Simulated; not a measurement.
BaTiO3: ideal shear of a crystal plane

Method: DFT PBE+U, scalar-relativistic, plane waves, PAW. Settings: plane waves to 420 eV, k-mesh 7×7×3 (Γ-centred), Gaussian smearing 0.05 eV. U_eff on d shells: Ti 4 eV. No spin polarisation. Energies are free energies at this smearing, counted from the undisturbed cell; pressure is positive in compression.

Reference structure (relaxed at this level; it needn't be the usual structure):

```yaml
crystal:
  lattice:
    - [0.00000, -4.02887, 0.00000]
    - [0.00000, 0.00000, -4.02887]
    - [12.08662, 0.00000, 0.00000]
  atoms:
    - { symbol: Ba, position: [0.50000, 0.50000, 0.91667] }
    - { symbol: Ba, position: [0.50000, 0.50000, 0.25000] }
    - { symbol: Ba, position: [0.50000, 0.50000, 0.58333] }
    - { symbol: Ti, position: [0.00000, 0.00000, 0.75000] }
    - { symbol: Ti, position: [0.00000, 0.00000, 0.08333] }
    - { symbol: Ti, position: [0.00000, 0.00000, 0.41667] }
    - { symbol: O, position: [0.00000, 0.00000, 0.91667] }
    - { symbol: O, position: [0.00000, 0.00000, 0.25000] }
    - { symbol: O, position: [0.00000, 0.00000, 0.58333] }
    - { symbol: O, position: [0.50000, 0.00000, 0.08333] }
    - { symbol: O, position: [0.50000, 0.00000, 0.41667] }
    - { symbol: O, position: [0.50000, 0.00000, 0.75000] }
    - { symbol: O, position: [0.00000, 0.50000, 0.08333] }
    - { symbol: O, position: [0.00000, 0.50000, 0.41667] }
    - { symbol: O, position: [0.00000, 0.50000, 0.75000] }
```

The cut lies on the cell's a–b face, a (1 0 0) plane (indices in the standard cell, whose axes needn't be the Cartesian ones shown) of area 16.23 Å², between layers 2.01 Å apart. Vector c is tilted by f times 1·a − 1·b (length 5.698 Å) with the atoms' Cartesian places fixed: one unrelaxed fault a cell. The traction is dγ/du, the slope of γ against the slip u in Å. Some rows repeat others by symmetry and weren't run.

| f | γ (mJ/m²) | traction (GPa) |
| --- | --- | --- |
| 0.0000 | 0 | 0.0 |
| 0.0833 | 597 | 24.8 |
| 0.1667 | 2226 | 41.2 |
| 0.2500 | 4257 | 43.2 |
| 0.3333 | 6358 | 45.9 |
| 0.5000 | 9386 | 0.0 |
| 0.6667 | 6358 | -45.9 |
| 0.8333 | 2226 | -41.2 |

Read off the first barrier and the stress needed to climb it, and compare with Frenkel's sinusoid.

The first sampled maximum lies at f = 0.500, a slip of 2.85 Å, with γ ≈ 9386 mJ/m², which stands in for the unstable fault energy γ_us, and the steepest sampled slope before it is 45.9 GPa. A sinusoid γ = γ_us sin²(πu/λ) with its maximum there has λ = 5.70 Å and a largest slope πγ_us/λ = 51.8 GPa (1 mJ/m² per Å = 0.01 GPa). The stand-in is too high: a rotation axis of order three or more passes through this point, so the curvature is the same in every direction of the plane and the point is a peak of the γ-surface, which slip goes round.

Is there a metastable fault on this line?

Apart from points where γ returns to about zero, no local minimum shows among the samples, so at this sampling the line offers no fault for a dislocation to split on; a fault can still lie off the line.

The cut is rigid; relaxing the faces lowers these energies and usually the stresses.